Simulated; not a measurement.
## AgI: the effect of functional

Crystal: AgI.

```
I Ag
1.0
     0.00000    3.27909    3.27909
     3.27909    0.00000    3.27909
     3.27909    3.27909    0.00000
I Ag
1 1
Direct
  0.75000 0.75000 0.75000
  0.00000 0.00000 0.00000
```

Measurements of this composition are mostly on another form, of space group No. 229.

The cell isn't the ideal one: volume scaled by 1.04.

Alike in all runs:

- Program: an electronic-structure code
- Task: single point
- Potentials or basis: built-in PAW
- k mesh: 7 × 7 × 7
- Occupations: fermi-dirac, width 0.05 eV
- Spin: no spin polarisation

**Question.** One run gave: gap on the mesh 1.20 eV; pressure -1.5 GPa. Which functional did it use?
A. LDA
B. r2SCAN
C. PBEsol

**Answer.** C.

```csv
functional,cutoff,gap on the mesh (eV),pressure (GPa)
LDA,420 eV (not typed: the program's choice for these potentials),1.06,-3.1
PBEsol,420 eV (not typed: the program's choice for these potentials),1.20,-1.5
r2SCAN,500 eV (not typed: the program's choice for these potentials),1.82,0.2
```

Caveats: odd divisions of the mesh miss points on the zone boundary, where band edges often lie, so the gap on the mesh can be too wide; spin-orbit coupling is left out, which moves the levels of the heavy elements; the PAW data sets come from PBE, with cores solved anew for the run's functional, which leaves a small shift of forces and pressure.

Runs at the PBE level aren't shown here.

Wall times with 2 atoms in the input: PBEsol single point, 3.9 s; LDA single point, 8.9 s; r2SCAN single point, 9 s. They ran on 2 threads of Intel Xeon at 2.5 GHz (Skylake/Cascade Lake). Launch command: `dft run input.yaml --threads 2 --pin off --max-ram 5632MiB --backend cpu --events-out ev --progress --plain --runs-dir out`. Each time covers all that its run computed. The hosts were shared with other jobs. The program was a development build.
